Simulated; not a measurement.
ScF3:

```
Sc F
1.0
     4.01245    0.00000    0.00000
     0.00000    4.01245    0.00000
     0.00000    0.00000    4.01245
Sc F
1 3
Direct
  0.00000 0.00000 0.00000
  0.00000 0.00000 0.50000
  0.00000 0.50000 0.00000
  0.50000 0.00000 0.00000
```

Base run:

- Program: an electronic-structure code
- Functional: PBEsol0
- Potentials or basis: built-in PAW
- Cutoff: 420 eV (not typed: the program's choice for these potentials)
- k mesh: 4 × 4 × 4
- Occupations: fermi-dirac, width 0.05 eV
- Spin: no spin polarisation

Its results: band gap on the k mesh 9.61 eV, indirect (least direct gap 10.12 eV); pressure -0.7 GPa.

After a change of settings the same cell gave: band gap on the k mesh 8.98 eV, indirect (least direct gap 9.49 eV); pressure 3.2 GPa. Which change was it?
A. functional from PBEsol0 to B3LYP
B. functional from PBEsol0 to HSE03
C. functional from PBEsol0 to PBE0

A.

Caveats: the PAW data sets come from PBE, with cores solved anew for the run's functional, which leaves a small shift of forces and pressure; the thresholds are loose for stress.

Runs at the PBE level aren't shown here.

Wall-clock times with 4 atoms in the input: PBEsol0 band structure, 4.7 min; B3LYP band structure, 4.7 min; HSE03 band structure, 5.9 min; PBE0 band structure, 7.5 min. They ran on 2 threads of Intel Xeon at 2.5 GHz (Skylake/Cascade Lake). Each time covers all that its run computed. The hosts were shared with other jobs. The program was a development build.
